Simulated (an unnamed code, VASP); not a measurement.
## One calculation of TiNi, two programs

```
CELL_PARAMETERS angstrom
2.89069 0.00000 -0.09992
0.00000 3.97873 0.00000
-0.82070 0.00000 4.64469
ATOMIC_POSITIONS crystal
Ti 0.38831 0.75000 0.71559
Ti 0.61169 0.25000 0.28441
Ni 0.06192 0.75000 0.17077
Ni 0.93808 0.25000 0.82923
```

Alike in both runs: functional PBEsol; k mesh 14 × 10 × 10; occupations gaussian, width 0.1 eV; no spin polarisation.

The unnamed code relaxed the structure, and its values are those at the end. VASP's run is a single point on that final structure, the one shown.

|  | VASP | unnamed code |
| --- | --- | --- |
| version | VASP 6.6.1 | unnamed code |
| potentials or method | VASP PAW PBE potentials, release 64 (Ti_sv, Ni) | scalar-relativistic, plane waves, PAW |
| plane-wave cutoff (eV) | 520 | 420 |
| valence electrons in the cell | 44 | 60 |

The unnamed code gave:

```
gap on the k mesh at the Fermi level (eV) : none
pressure (GPa)                            : 0.0
```

Question: Which values does VASP return?

Answer: gap on the k mesh at the Fermi level (eV): none; pressure (GPa): -0.1.

A gap of «none» marks a metal or a gap that the smearing closes. The two sets of potentials don't hold the same shells in valence.

Caveats: the PAW data sets were made with another functional, which shifts forces and pressure a little (VASP). Spin polarisation is off, so any magnetic state and its effect on volume and gap are missing.
